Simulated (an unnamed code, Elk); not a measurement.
Sr (P6_3/mmc): two all-electron programs compared

```xyz
2
Lattice="4.3100 0.0000 0.0000 -2.1550 3.7326 0.0000 0.0000 0.0000 7.0500" Properties=species:S:1:pos:R:3 pbc="T T T"
Sr    0.0000    2.4884    1.7625
Sr    2.1550    1.2442    5.2875
```

Cell and positions are as listed in the database, not relaxed. Both programs use PBEsol, scalar-relativistic bands, a 8×8×4 mesh for the density and a 12×12×8 mesh for the levels. Elk 11.2.3 with local patches: APW+lo, RKmax 7.5, extra and conduction local orbitals on the fine mesh. The unnamed code: LAPW with a basis error target of 1 meV/atom.

Task: How do the interband spectra along x compare, as means of ε₂ over windows of 3 eV (independent particles; Gaussian lines of σ = 0.15 eV in the unnamed code, Lorentzian lines of half width 0.11 eV in Elk)?

Result: 

| window (eV) | Elk | unnamed code | unnamed code/Elk |
| --- | --- | --- | --- |
| 3 to 6 | 1.56 | 1.49 | 0.95 |
| 6 to 9 | 0.41 | 0.39 | 0.94 |
| 9 to 12 | 0.08 | 0.06 | – |
| 12 to 15 | 0.03 | 0.02 | – |
| 15 to 18 | 0.05 | 0.02 | – |
| 18 to 21 | 1.06 | 1.08 | 1.02 |
| 21 to 24 | 1.55 | 1.62 | 1.04 |
| 24 to 27 | 0.50 | 0.48 | 0.96 |

Lorentzian tails move some weight between windows, most of all next to a gap or a strong peak.

Limits of these numbers: these sums move with the mesh, by several per cent and more for small sheets; Fermi surface not resolved by the mesh.

Wall-clock times with 2 atoms in the input: PBEsol band structure in the unnamed code, 2 min, on one thread of Arm Neoverse V2. The times give a sense of scale. The hosts were shared with other jobs. The unnamed code was a development build.
